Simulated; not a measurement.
**BaGe₂S₅: Quadrupolar parameters**

The cell is an entry of the Crystallography Open Database (COD), ions relaxed with PBE at fixed cell.

Space group Fd-3m:1 (No. 227); a = 14.8990 Å.

```
site  Wyckoff  site symmetry       x       y       z
  Ba      16d           .-3m  0.1250  0.1250  0.6250
  Ge      32e            .3m  0.8341  0.8341  0.3341
 S13      32e            .3m  0.9179  0.9179  0.4179
 S21      48f           2.mm  0.7500  0.7500  0.4267
```

One atom of each set is listed; the run and its k-mesh use a cell of 32 atoms with edges of 10.54, 10.54, 10.54 Å.

All values are calculated (DFT, PBE, plane waves and PAW, scalar-relativistic, 420 eV cutoff, Γ-centred 4×4×4 k-points, Fermi–Dirac smearing 0.02 eV), not measured.

C_Q = eQV_zz/h, which is 24.18 MHz for Q = 1 b and V_zz = 10²¹ V/m²; η = (V_xx − V_yy)/V_zz.

Ba-135: I = 3/2, Q = 153.0 mb; ⁷³Ge: I = 9/2, Q = -196.0 mb; S-33: I = 3/2, Q = -69.40 mb. Q values from Pyykkö, Mol. Phys. 116, 1328 (2018).

Task: Which values are expected at the nuclei?

Result: 

```json
{"site": "Ba", "atoms": "4", "first shell": "6 S at 3.21 Å", "V_zz (10²¹ V/m²)": "-13.51", "η": "0.00", "C_Q (MHz)": "-50.0"}
{"site": "Ge", "atoms": "8", "first shell": "4 S at 2.16–2.25 Å", "V_zz (10²¹ V/m²)": "-4.52", "η": "0.00", "C_Q (MHz)": "21.4"}
{"site": "S13", "atoms": "8", "first shell": "1 Ge at 2.16 Å; also 3 Ba at 3.21 Å", "V_zz (10²¹ V/m²)": "16.35", "η": "0.00", "C_Q (MHz)": "-27.4"}
{"site": "S21", "atoms": "12", "first shell": "2 Ge at 2.25 Å, angle 104°", "V_zz (10²¹ V/m²)": "-19.50", "η": "0.31", "C_Q (MHz)": "32.7"}
```

An axis of threefold or higher order runs through Ba, Ge and S13, so V_zz lies along it and η is zero. At S21 V_zz stands upright on the plane of its two bonds (within 1°).

Without spin–orbit coupling (the program notes it for Ba) the gradients can shift by some per cent, and by up to a factor of two, as the program warns.

Time and hardware: the run behind this (32 atoms in its input) took 4 min on one thread of Arm Neoverse V2, with a peak memory of 1.8 GiB. Command: `dft run input.yaml --threads 1 --pin off --max-ram 3072MiB --backend cpu --events-out ev --progress --plain --runs-dir out`. The host was shared, and the program was a development build.
